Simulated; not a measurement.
# GdS: what a Hubbard U does, part 2 of 2

How do moments and gap of GdS answer a Hubbard U on Gd f? The runs shown use LAPW. Companion runs by PAW are cited. Its runs: no U (LAPW); U = 3 eV on Gd f (LAPW); U = 6 eV on Gd f (LAPW); U = 8 eV on Gd f (LAPW).

DFT LDA, with and without U; a Materials Project cell. Earlier steps stand in the parts before.

## (4) U = 6 eV on Gd f, LAPW

File input.yaml:

```yaml
crystal:
  lattice:
    - [0.0, 2.7955983963, 2.7955983963]
    - [2.7955983963, 0.0, 2.7955983963]
    - [2.7955983963, 2.7955983963, 0.0]
  atoms:
    - { symbol: Gd, position: [0.0, 0.0, 0.0], spin: 7.0 }
    - { symbol: S, position: [0.5, 0.5, 0.5] }
magnetization:
  spin_polarized: true
kpoints:
  mp_grid: { grid: [12, 12, 12] }
scf:
  occupations: { method: fermi_dirac, width: 0.05 }
hamiltonian:
  xc: lda
  pseudopotentials: { kind: all_electron, lapw: { basis_error: 0.001 } }
  hubbard: { sites: [{ species: Gd, l: f, u_eff: 6 }] }
output:
  forces: true
  stress: true
  eigenvalues: true
  hubbard: { sites: [{ species: Gd, l: f }] }
  populations: true
  dos: { projected: true, de: 0.1, e_range: [-10, 8] }
```

Run with:

```sh
> dft run input.yaml --threads 1 --pin off --max-ram 3072MiB --backend cpu --events-out ev --progress --plain --runs-dir out
```

What it wrote:

```text
Gd: projections on atomic orbitals take those of the free atom 1s2 2s2 2p6 3s2 3p6 3d10 4s2 4p6 4d10 4f7 5s2 5p6 5d1 6s2, of charge +0.00 (hamiltonian.pseudopotentials.projection_atoms)
S: projections on atomic orbitals take those of the free atom 1s2 2s2 2p6 3s2 3p4, of charge +0.00 (hamiltonian.pseudopotentials.projection_atoms)
LAPW: plane waves up to 7.381 Å⁻¹, error target 1.0e-3 eV per atom; small_component_spin mean_spin; S in spheres of 1.200 Å, 14 of its electrons in bands, Dirac shells []; Gd in spheres of 1.596 Å, 34 of its electrons in bands, Dirac shells []
[... 7 set-up lines as earlier in the session ...]
Crystal: 2 atoms, lattice volume = 43.697 Å³
Basis set: ecut = 207.5384578969719 eV, 307 PW (Γ), exchange–correlation at level 2
Bands: 33, of which v1, the nominal top of the filled ones, is band 24 counted from 1 (23 counted from 0)
[... 2 set-up lines as earlier in the session ...]
Magnetic group: BNS 225.116 (UNI 1618), of the structure as read, at distance tolerance 3.5e-5 Å
k-points: 72 of 1728
[... 3 set-up lines as earlier in the session ...]
Starting moments: Σ|m| = 7 μB on 1 of 2 sites
[... 2 set-up lines as earlier in the session ...]
iter 1 solved again at ethr=1.22e-3 eV; its pass at ethr=1.00e-1 eV (dr2=5.86e-1 eV) is discarded
SCF iter   1: F=—  HF=-317322.510100 eV  |F-HF|=—  |Δ(HF+E_count)|=         —  Δρ=1.48e-2 (↑1.13e-2 ↓1.48e-2)  dr2=5.86e-1  dr2_m=2.60e-3  M=7.132 μB ∫|m|=7.184 μB  β_m=0.30  ethr=1.22e-3  ⟨swp⟩=2.0  Hψ=29301  notcnv=0
Mixer restart at iter 1: flushing history
preconditioner: auto → Kerker (q_TF=auto, 2.771 Å⁻¹)  [metal: Δε(μ)=0.014 eV  Ē_g=14.633 eV  σ=0.050 eV  W_gap=0.07  n_scr=14 (ndim 8)  ℏωp=26.3 eV  f_vac=0.000  D(μ)=0.92/eV (n_scr^D=8)]
spin=Collinear: Kerker preconditioning applied to the charge; magnetization (m = ρ↑ − ρ↓) channel mixes plain (no charge-response kernel on spin).
SCF iter   2: F=—  HF=-317322.461806 eV  |F-HF|=—  |Δ(HF+E_count)|=   4.83e-2  Δρ=1.12e-2 (↑8.59e-3 ↓1.12e-2)  dr2=3.45e-1  dr2_m=1.37e-3  M=7.131 μB ∫|m|=7.189 μB  β_m=0.55  ethr=1.22e-3  ⟨swp⟩=2.0  Hψ=15013  notcnv=0
SCF iter   3: F=—  HF=-317322.433789 eV  |F-HF|=—  |Δ(HF+E_count)|=   2.80e-2  Δρ=4.14e-3 (↑3.59e-3 ↓4.14e-3)  dr2=5.39e-2  dr2_m=5.03e-5  M=7.129 μB ∫|m|=7.200 μB  β_m=0.77  ethr=7.19e-4  ⟨swp⟩=2.0  Hψ=14207  notcnv=0
SCF iter   4: F=—  HF=-317322.440981 eV  |F-HF|=—  |Δ(HF+E_count)|=         —  Δρ=1.62e-3 (↑1.62e-3 ↓1.49e-3)  dr2=9.31e-3  dr2_m=8.07e-6  M=7.124 μB ∫|m|=7.199 μB  β_m=0.63  ethr=1.12e-4  ⟨swp⟩=2.0  Hψ=13928  notcnv=0
the basis was enlarged: its passes take 125.9 KiB over the memory plan, 2 of 2 planned eigensolver slots
iter 5 solved again at ethr=1.14e-6 eV; its pass at ethr=1.94e-5 eV (dr2=5.47e-4 eV) is discarded
SCF iter   5: F=—  HF=-317322.429006 eV  |F-HF|=—  |Δ(HF+E_count)|=   1.20e-2  Δρ=5.56e-4 (↑5.56e-4 ↓5.06e-4)  dr2=5.47e-4  dr2_m=7.62e-6  M=7.124 μB ∫|m|=7.201 μB  β_m=0.72  ethr=1.14e-6  ⟨swp⟩=2.0  Hψ=23214  notcnv=0
SCF iter   6: F=—  HF=-317322.429194 eV  |F-HF|=—  |Δ(HF+E_count)|=   1.87e-4  Δρ=1.77e-4 (↑1.77e-4 ↓1.75e-4)  dr2=7.52e-5  dr2_m=1.38e-7  M=7.124 μB ∫|m|=7.201 μB  β_m=0.85  ethr=1.14e-6  ⟨swp⟩=2.0  Hψ=13872  notcnv=0
SCF iter   7: F=—  HF=-317322.429215 eV  |F-HF|=—  |Δ(HF+E_count)|=   2.10e-5  Δρ=7.12e-5 (↑6.92e-5 ↓7.12e-5)  dr2=1.16e-5  dr2_m=4.40e-9  M=7.124 μB ∫|m|=7.201 μB  β_m=0.92  ethr=1.57e-7  ⟨swp⟩=2.0  Hψ=13872  notcnv=0
SCF iter   8: F=—  HF=-317322.429215 eV  |F-HF|=—  |Δ(HF+E_count)|=   6.35e-7  Δρ=1.85e-5 (↑1.85e-5 ↓1.69e-5)  dr2=8.98e-7  dr2_m=1.38e-9  M=7.124 μB ∫|m|=7.201 μB  β_m=0.96  ethr=2.41e-8  ⟨swp⟩=2.0  Hψ=13873  notcnv=0
SCF iter   9: F=—  HF=-317322.429216 eV  |F-HF|=—  |Δ(HF+E_count)|=   3.39e-7  Δρ=7.57e-6 (↑7.57e-6 ↓7.23e-6)  dr2=1.52e-7  dr2_m=7.25e-11  M=7.124 μB ∫|m|=7.201 μB  β_m=0.98  ethr=1.87e-9  ⟨swp⟩=2.0  Hψ=13872  notcnv=0
SCF iter  10: F=-317322.429216 eV  HF=-317322.429216 eV  |F-HF|=2.33e-9  |Δ(HF+E_count)|=   3.74e-8  Δρ=1.98e-6 (↑1.81e-6 ↓1.98e-6)  dr2=6.35e-9  dr2_m=1.44e-11  M=7.124 μB ∫|m|=7.201 μB  ethr=3.17e-10  ⟨swp⟩=2.0  Hψ=13872  notcnv=0
SCF 1 converged in 10 iterations: F = -317322.429216 eV  dr2 = 6.35e-9
SCF converged after 10 iterations
Magnetization: 7.1243 μB (27.5621 up, 20.4379 down)
Absolute magnetization: 7.2010 μB (∫|ρ↑−ρ↓|)
Spin contamination: 0.0089 ħ² per cell (⟨S²⟩ above its minimum at these occupations)
Per-site moments (μB) at R_I (Å): [(7.102733282568369, 1.5955720893522822), (-0.03791577302346116, 1.2000262652900555)]
Free energy (F): -317322.429216 eV
Harris-Foulkes:  -317322.429216 eV  (|F-HF|=2.33e-9)
Internal energy: -317322.421545 eV  (E = F + TS)
E sigma→0 (E₀):  -317322.425380 eV
Entropy (-TS):   -0.007671 eV (-3.835 meV/atom)
Fermi energy:    15.465259 eV
--- Per-component energies (eV) ---
  E_band       = -3954.258011
  E_kinetic    = 343933.158836
  E_xc         = -7264.291147
  E_hubbard    = 0.124595  (on-site DFT+U / exact-exchange correction)
  E_vhub       = -20.851690  (the Hubbard potential's part of the band-sum identity)
  E_electrostatic = -653991.413829  (all electrons and nuclei)
  E_smearing   = -0.007671  (= −TS)
  E_closure    = 0.000000  (closes the sum)
  E_atoms      = -317299.270352  (free atoms, spherical and without spin; not in F)
  Σ components = -317322.429216   (vs F -317322.429216, Δ=0.00e0)
  Basis errors (estimates in eV, not in F): energy 3.5e-4 per atom: plane waves 3.1e-4 (1.8e-4 summed), levels above the bands 5.9e-56, relativity 1.0e-7, radial functions 3.9e-5, core shells 1.2e-7; eigenvalues (radial functions only) 2.7e-6; not estimated: angular momenta, meshes, grids; target (lapw.basis_error) 1.0e-3; muffin-tin radii S 1.200 Å, Gd 1.596 Å
--- Forces (eV/Å), atoms counted from 1 ---
  atom   1  Gd    -0.00000000    -0.00000000    -0.00000000
  atom   2  S      0.00000000     0.00000000    -0.00000000
  max |Σ_I F_I| component: 2.27e-30 eV/Å
--- Stress (GPa, compression-positive) ---
       -5.704297       0.000000      -0.000000
        0.000000      -5.704297      -0.000000
       -0.000000      -0.000000      -5.704297
  P = ⅓ Tr σ = -5.7043 GPa (-57.043 kbar)
--- Band table (eV; the first three rows and the last of 144) ---
  k-point 0 ↑: bands = ["-256.9809", "-256.9809", "-256.9809", "-190.3662", "-136.0582", "-136.0582", "-136.0582", "-128.9095", "-128.9095", "-128.9095", "-128.9087", "-128.9087", "-30.6246", "-7.9141", "-7.9141", "-7.9141", "0.6533", "6.5654", "6.5654", "6.5654", "6.6385", "6.7200", "6.7200", "6.7200", "12.4026", "12.4026", "12.4026", "15.0035", "15.0035", "15.0035", "15.8505", "15.8505", "16.2949"]
  k-point 1 ↑: bands = ["-256.9809", "-256.9809", "-256.9809", "-190.3662", "-136.0582", "-136.0582", "-136.0582", "-128.9095", "-128.9095", "-128.9095", "-128.9087", "-128.9087", "-30.6232", "-7.9455", "-7.9165", "-7.9165", "0.7303", "6.5668", "6.5719", "6.5719", "6.6419", "6.7154", "6.7154", "6.7202", "11.9579", "12.1426", "12.1426", "15.1256", "15.1536", "15.1536", "16.2199", "16.2199", "16.7041"]
  k-point 2 ↑: bands = ["-256.9809", "-256.9809", "-256.9809", "-190.3662", "-136.0582", "-136.0582", "-136.0582", "-128.9095", "-128.9095", "-128.9095", "-128.9087", "-128.9087", "-30.6193", "-8.0295", "-7.9229", "-7.9229", "0.9434", "6.5740", "6.5902", "6.5902", "6.6514", "6.7032", "6.7032", "6.7207", "11.0522", "11.6012", "11.6012", "15.3330", "15.5426", "15.5426", "17.1369", "17.1369", "17.6762"]
  k-point 71 ↓: bands = ["-251.0774", "-251.0774", "-251.0774", "-190.3786", "-136.0735", "-136.0735", "-136.0735", "-123.1302", "-123.1302", "-123.1253", "-123.1253", "-123.1253", "-27.6274", "-5.9998", "-5.9998", "-5.9239", "1.5638", "10.2152", "10.7969", "10.7969", "16.2914", "16.2914", "17.6364", "17.6444", "17.6444", "17.7239", "17.7554", "18.0661", "18.0661", "18.7757", "19.5254", "20.1688", "23.5672"]
Occupation matrices written to <dir>
--- Löwdin populations: 2 sites ---
  site symbol       q [e]    m [muB]
     0     Gd     63.7566     7.1750
     1      S     16.1732    -0.0507
  spilling = 0.000877 (of n_electrons = 80.000000)
--- Occupation matrices: 1 shell (run DFT+U table (ortho-atomic); ε = 2.01e-4) ---
  Gd0 f_4F: site group Oh (m-3m)
  Gd0 f_4F up     Tr n = 6.9959  λ = 0.999 0.999 0.999 1.000 1.000 1.000 1.000  [3× z3 0.33 (T1u 1.00) T1u(1.00) | 4× z(x2-y2) 0.25 (T2u 0.75) T2u(0.75)]
  Gd0 f_4F dn     Tr n = 0.0377  λ = 0.003 0.004 0.004 0.004 0.008 0.008 0.008  [xyz 1.00 (A2u 1.00) A2u(1.00) | 3× z(x2-y2) 0.33 (T2u 1.00) T2u(1.00) | 3× z3 0.33 (T1u 1.00) T1u(1.00)]
  Tr n, λ and their labels are of the run-group-symmetrised matrices; stabiliser: 48 of 96 elements of G0×{1,Θ} (closed), max defect 3.9e-15 at τ = 4.3e-5
```

Wall time 51 s (1 thread of Arm Neoverse V1, shared host); peak memory 0.58 GiB.

Result: total moment 7.12 μB; site moments Gd1 7.10, S2 -0.04 μB; pressure -5.70 GPa; no gap.

States per cell, counted by energy window (eV from the Fermi level, on a grid of 0.10 eV):

```csv
from,to,up,down,Gd 4f,Gd 5d,S 3p
-9,-8,7.00,0.00,6.96,0.00,0.03
-8,-7,0.00,0.00,0.00,0.00,0.00
-7,-6,0.35,0.23,0.00,0.13,0.35
-6,-5,0.80,0.68,0.01,0.27,1.02
-5,-4,1.59,1.85,0.03,0.75,2.56
-4,-3,0.26,0.25,0.01,0.06,0.42
-3,-2,0.02,0.00,0.00,0.01,0.00
-2,-1,0.16,0.10,0.00,0.22,0.03
-1,0,0.36,0.29,0.01,0.53,0.06
0,1,0.57,0.55,0.07,0.85,0.09
1,2,0.91,1.27,0.61,1.21,0.09
2,3,1.45,6.76,5.96,1.63,0.19
3,4,1.23,1.68,0.23,1.76,0.26
4,5,0.54,1.21,0.04,0.92,0.19
```

## (5) U = 8 eV on Gd f, LAPW

input.yaml, as its differences from that of step 4:

```diff
@@ -17,3 +17,3 @@
   pseudopotentials: { kind: all_electron, lapw: { basis_error: 0.001 } }
-  hubbard: { sites: [{ species: Gd, l: f, u_eff: 6 }] }
+  hubbard: { sites: [{ species: Gd, l: f, u_eff: 8 }] }
 output:
@@ -24,2 +24 @@
   populations: true
-  dos: { projected: true, de: 0.1, e_range: [-10, 8] }
```

Run with:

```sh
> dft run input.yaml --threads 1 --pin off --max-ram 3072MiB --backend cpu --events-out ev --progress --plain --runs-dir out
```

What it wrote:

```text
Gd: projections on atomic orbitals take those of the free atom 1s2 2s2 2p6 3s2 3p6 3d10 4s2 4p6 4d10 4f7 5s2 5p6 5d1 6s2, of charge +0.00 (hamiltonian.pseudopotentials.projection_atoms)
S: projections on atomic orbitals take those of the free atom 1s2 2s2 2p6 3s2 3p4, of charge +0.00 (hamiltonian.pseudopotentials.projection_atoms)
LAPW: plane waves up to 7.381 Å⁻¹, error target 1.0e-3 eV per atom; small_component_spin mean_spin; S in spheres of 1.200 Å, 14 of its electrons in bands, Dirac shells []; Gd in spheres of 1.596 Å, 34 of its electrons in bands, Dirac shells []
[... 7 set-up lines as earlier in the session ...]
Crystal: 2 atoms, lattice volume = 43.697 Å³
Basis set: ecut = 207.5384578969719 eV, 307 PW (Γ), exchange–correlation at level 2
Bands: 33, of which v1, the nominal top of the filled ones, is band 24 counted from 1 (23 counted from 0)
[... 2 set-up lines as earlier in the session ...]
Magnetic group: BNS 225.116 (UNI 1618), of the structure as read, at distance tolerance 3.5e-5 Å
k-points: 72 of 1728
[... 3 set-up lines as earlier in the session ...]
Starting moments: Σ|m| = 7 μB on 1 of 2 sites
[... 2 set-up lines as earlier in the session ...]
iter 1 solved again at ethr=1.23e-3 eV; its pass at ethr=1.00e-1 eV (dr2=5.91e-1 eV) is discarded
SCF iter   1: F=—  HF=-317322.485762 eV  |F-HF|=—  |Δ(HF+E_count)|=         —  Δρ=1.49e-2 (↑1.13e-2 ↓1.49e-2)  dr2=5.92e-1  dr2_m=2.98e-3  M=7.144 μB ∫|m|=7.197 μB  β_m=0.30  ethr=1.23e-3  ⟨swp⟩=2.0  Hψ=29301  notcnv=0
Mixer restart at iter 1: flushing history
preconditioner: auto → Kerker (q_TF=auto, 2.771 Å⁻¹)  [metal: Δε(μ)=0.031 eV  Ē_g=15.337 eV  σ=0.050 eV  W_gap=0.15  n_scr=14 (ndim 8)  ℏωp=26.3 eV  f_vac=0.000  D(μ)=0.93/eV (n_scr^D=8)]
spin=Collinear: Kerker preconditioning applied to the charge; magnetization (m = ρ↑ − ρ↓) channel mixes plain (no charge-response kernel on spin).
SCF iter   2: F=—  HF=-317322.436037 eV  |F-HF|=—  |Δ(HF+E_count)|=   4.97e-2  Δρ=1.13e-2 (↑8.56e-3 ↓1.13e-2)  dr2=3.48e-1  dr2_m=1.61e-3  M=7.146 μB ∫|m|=7.205 μB  β_m=0.55  ethr=1.23e-3  ⟨swp⟩=2.0  Hψ=15017  notcnv=0
SCF iter   3: F=—  HF=-317322.401600 eV  |F-HF|=—  |Δ(HF+E_count)|=   3.44e-2  Δρ=4.18e-3 (↑3.53e-3 ↓4.18e-3)  dr2=5.37e-2  dr2_m=8.23e-5  M=7.152 μB ∫|m|=7.225 μB  β_m=0.78  ethr=7.25e-4  ⟨swp⟩=2.0  Hψ=14194  notcnv=0
SCF iter   4: F=—  HF=-317322.405686 eV  |F-HF|=—  |Δ(HF+E_count)|=         —  Δρ=1.45e-3 (↑1.45e-3 ↓1.30e-3)  dr2=7.21e-3  dr2_m=8.95e-6  M=7.151 μB ∫|m|=7.229 μB  β_m=0.63  ethr=1.12e-4  ⟨swp⟩=2.0  Hψ=13954  notcnv=0
the basis was enlarged: its passes take 125.9 KiB over the memory plan, 2 of 2 planned eigensolver slots
iter 5 solved again at ethr=1.14e-6 eV; its pass at ethr=1.50e-5 eV (dr2=5.49e-4 eV) is discarded
SCF iter   5: F=—  HF=-317322.394784 eV  |F-HF|=—  |Δ(HF+E_count)|=   1.09e-2  Δρ=5.45e-4 (↑5.45e-4 ↓5.04e-4)  dr2=5.49e-4  dr2_m=4.73e-6  M=7.155 μB ∫|m|=7.234 μB  β_m=0.71  ethr=1.14e-6  ⟨swp⟩=2.0  Hψ=23178  notcnv=0
SCF iter   6: F=—  HF=-317322.395006 eV  |F-HF|=—  |Δ(HF+E_count)|=   2.22e-4  Δρ=1.80e-4 (↑1.80e-4 ↓1.75e-4)  dr2=7.58e-5  dr2_m=1.51e-7  M=7.155 μB ∫|m|=7.234 μB  β_m=0.86  ethr=1.14e-6  ⟨swp⟩=2.0  Hψ=13870  notcnv=0
SCF iter   7: F=—  HF=-317322.395019 eV  |F-HF|=—  |Δ(HF+E_count)|=   1.28e-5  Δρ=6.47e-5 (↑6.42e-5 ↓6.47e-5)  dr2=1.06e-5  dr2_m=2.68e-9  M=7.155 μB ∫|m|=7.234 μB  β_m=0.93  ethr=1.58e-7  ⟨swp⟩=2.0  Hψ=13870  notcnv=0
SCF iter   8: F=—  HF=-317322.395019 eV  |F-HF|=—  |Δ(HF+E_count)|=   1.34e-9  Δρ=1.86e-5 (↑1.86e-5 ↓1.77e-5)  dr2=9.37e-7  dr2_m=1.07e-9  M=7.155 μB ∫|m|=7.234 μB  β_m=0.96  ethr=2.21e-8  ⟨swp⟩=2.0  Hψ=13870  notcnv=0
SCF iter   9: F=—  HF=-317322.395019 eV  |F-HF|=—  |Δ(HF+E_count)|=   1.51e-7  Δρ=6.57e-6 (↑6.57e-6 ↓6.54e-6)  dr2=1.05e-7  dr2_m=4.54e-12  M=7.155 μB ∫|m|=7.234 μB  β_m=0.98  ethr=1.95e-9  ⟨swp⟩=2.0  Hψ=13870  notcnv=0
SCF iter  10: F=-317322.395019 eV  HF=-317322.395019 eV  |F-HF|=2.68e-9  |Δ(HF+E_count)|=   2.52e-8  Δρ=1.91e-6 (↑1.80e-6 ↓1.91e-6)  dr2=5.72e-9  dr2_m=1.04e-11  M=7.155 μB ∫|m|=7.234 μB  ethr=2.20e-10  ⟨swp⟩=2.0  Hψ=13870  notcnv=0
SCF 1 converged in 10 iterations: F = -317322.395019 eV  dr2 = 5.72e-9
SCF converged after 10 iterations
Magnetization: 7.1549 μB (27.5775 up, 20.4225 down)
Absolute magnetization: 7.2344 μB (∫|ρ↑−ρ↓|)
Spin contamination: 0.0084 ħ² per cell (⟨S²⟩ above its minimum at these occupations)
Per-site moments (μB) at R_I (Å): [(7.126345334446047, 1.5955720893522822), (-0.03932229954216648, 1.2000262652900555)]
Free energy (F): -317322.395019 eV
Harris-Foulkes:  -317322.395019 eV  (|F-HF|=2.68e-9)
Internal energy: -317322.387065 eV  (E = F + TS)
E sigma→0 (E₀):  -317322.391042 eV
Entropy (-TS):   -0.007954 eV (-3.977 meV/atom)
Fermi energy:    15.480925 eV
--- Per-component energies (eV) ---
  E_band       = -3962.664488
  E_kinetic    = 343933.283368
  E_xc         = -7264.247392
  E_hubbard    = 0.113417  (on-site DFT+U / exact-exchange correction)
  E_vhub       = -27.859181  (the Hubbard potential's part of the band-sum identity)
  E_electrostatic = -653991.536458  (all electrons and nuclei)
  E_smearing   = -0.007954  (= −TS)
  E_closure    = 0.000000  (closes the sum)
  E_atoms      = -317299.270352  (free atoms, spherical and without spin; not in F)
  Σ components = -317322.395019   (vs F -317322.395019, Δ=0.00e0)
  Basis errors (estimates in eV, not in F): energy 3.5e-4 per atom: plane waves 3.1e-4 (1.8e-4 summed), levels above the bands 9.6e-56, relativity 1.0e-7, radial functions 3.8e-5, core shells 1.2e-7; eigenvalues (radial functions only) 2.7e-6; not estimated: angular momenta, meshes, grids; target (lapw.basis_error) 1.0e-3; muffin-tin radii S 1.200 Å, Gd 1.596 Å
--- Forces (eV/Å), atoms counted from 1 ---
  atom   1  Gd     0.00000000     0.00000000     0.00000000
  atom   2  S      0.00000000    -0.00000000     0.00000000
  max |Σ_I F_I| component: 3.22e-30 eV/Å
--- Stress (GPa, compression-positive) ---
       -5.432233       0.000000       0.000000
        0.000000      -5.432233       0.000000
        0.000000       0.000000      -5.432233
  P = ⅓ Tr σ = -5.4322 GPa (-54.322 kbar)
--- Band table (eV; the first three rows and the last of 144) ---
  k-point 0 ↑: bands = ["-257.0497", "-257.0497", "-257.0497", "-190.3526", "-136.0444", "-136.0444", "-136.0444", "-128.9756", "-128.9756", "-128.9753", "-128.9753", "-128.9753", "-30.6589", "-7.9422", "-7.9422", "-7.9422", "0.6590", "5.5294", "5.5294", "5.5294", "5.5822", "5.6634", "5.6634", "5.6634", "12.3879", "12.3879", "12.3879", "14.9925", "14.9925", "14.9925", "15.8401", "15.8401", "16.2909"]
  k-point 1 ↑: bands = ["-257.0497", "-257.0497", "-257.0497", "-190.3526", "-136.0444", "-136.0444", "-136.0444", "-128.9756", "-128.9756", "-128.9753", "-128.9753", "-128.9753", "-30.6575", "-7.9734", "-7.9445", "-7.9445", "0.7354", "5.5323", "5.5351", "5.5351", "5.5857", "5.6590", "5.6590", "5.6636", "11.9417", "12.1284", "12.1284", "15.1145", "15.1423", "15.1423", "16.2098", "16.2098", "16.7006"]
  k-point 2 ↑: bands = ["-257.0497", "-257.0497", "-257.0497", "-190.3526", "-136.0444", "-136.0444", "-136.0444", "-128.9756", "-128.9756", "-128.9753", "-128.9753", "-128.9753", "-30.6537", "-8.0570", "-7.9509", "-7.9509", "0.9461", "5.5434", "5.5509", "5.5509", "5.5956", "5.6472", "5.6472", "5.6642", "11.0329", "11.5887", "11.5887", "15.3218", "15.5307", "15.5307", "17.1274", "17.1274", "17.6734"]
  k-point 71 ↓: bands = ["-251.1352", "-251.1352", "-251.1352", "-190.3657", "-136.0605", "-136.0605", "-136.0605", "-123.1856", "-123.1856", "-123.1807", "-123.1807", "-123.1807", "-27.6524", "-6.0168", "-6.0168", "-5.9409", "1.5710", "10.2263", "10.8037", "10.8037", "16.4225", "16.4225", "18.4890", "18.5329", "18.5947", "18.5947", "18.7144", "18.8898", "18.8898", "18.9591", "19.5789", "20.1634", "23.5655"]
Occupation matrices written to <dir>
--- Löwdin populations: 2 sites ---
  site symbol       q [e]    m [muB]
     0     Gd     63.7547     7.2071
     1      S     16.1756    -0.0538
  spilling = 0.000872 (of n_electrons = 80.000000)
--- Occupation matrices: 1 shell (run DFT+U table (ortho-atomic); ε = 2.82e-4) ---
  Gd0 f_4F: site group Oh (m-3m)
  Gd0 f_4F up     Tr n = 6.9965  λ = 0.999 0.999 0.999 1.000 1.000 1.000 1.000  [3× z3 0.33 (T1u 1.00) T1u(1.00) | 4× z(x2-y2) 0.25 (T2u 0.75) T2u(0.75)]
  Gd0 f_4F dn     Tr n = 0.0250  λ = 0.002 0.002 0.002 0.002 0.005 0.005 0.005  [xyz 1.00 (A2u 1.00) A2u(1.00) | 3× z(x2-y2) 0.33 (T2u 1.00) T2u(1.00) | 3× z3 0.33 (T1u 1.00) T1u(1.00)]
  Tr n, λ and their labels are of the run-group-symmetrised matrices; stabiliser: 48 of 96 elements of G0×{1,Θ} (closed), max defect 4.0e-15 at τ = 6.0e-5
```

It took 50 s on 1 thread of Arm Neoverse V1, shared host; peak memory 0.58 GiB.

In short: total moment 7.15 μB; site moments Gd1 7.13, S2 -0.04 μB; pressure -5.43 GPa; no gap.

## (6) Side by side

The PAW rows are taken from companion runs at the same settings.

| run | method | largest site moment (μB) | electrons in Gd f | gap on the k mesh (eV) | pressure (GPa) | cycles |
| --- | --- | --- | --- | --- | --- | --- |
| no U | LAPW | 6.79 | – | none | -5.4 | 12 |
| U = 3 eV on Gd f | LAPW | 7.02 | 7.09 | none | -6.0 | 9 |
| U = 6 eV on Gd f | LAPW | 7.10 | 7.03 | none | -5.7 | 10 |
| U = 8 eV on Gd f | LAPW | 7.13 | 7.02 | none | -5.4 | 10 |
| no U | PAW | 6.74 | – | none | -5.4 | 11 |
| U = 3 eV on Gd f | PAW | 6.95 | 7.09 | none | -6.1 | 10 |
| U = 6 eV on Gd f | PAW | 7.02 | 7.03 | none | -5.7 | 10 |
| U = 6.6, J = 0.6 eV on Gd f | PAW | 7.02 | 7.03 | none | -5.7 | 19 |
| U = 8 eV on Gd f | PAW | 7.04 | 7.02 | none | -5.5 | 11 |

Total energies at different U aren't comparable.

## (7) What came out

This closing draws on all 2 parts.

```
       quantity                                                  value
U = 0 eV (LAPW)                  largest site moment 6.79 μB, gap none
U = 3 eV (LAPW)  largest site moment 7.02 μB, 7.09 e in Gd f, gap none
U = 6 eV (LAPW)  largest site moment 7.10 μB, 7.03 e in Gd f, gap none
U = 8 eV (LAPW)  largest site moment 7.13 μB, 7.02 e in Gd f, gap none
```

In words: By LAPW, from U = 0 to 8 eV the largest moment goes from 6.79 to 7.13 μB; no gap opens. Each row is the state that its run reached; none is shown to be the lowest.
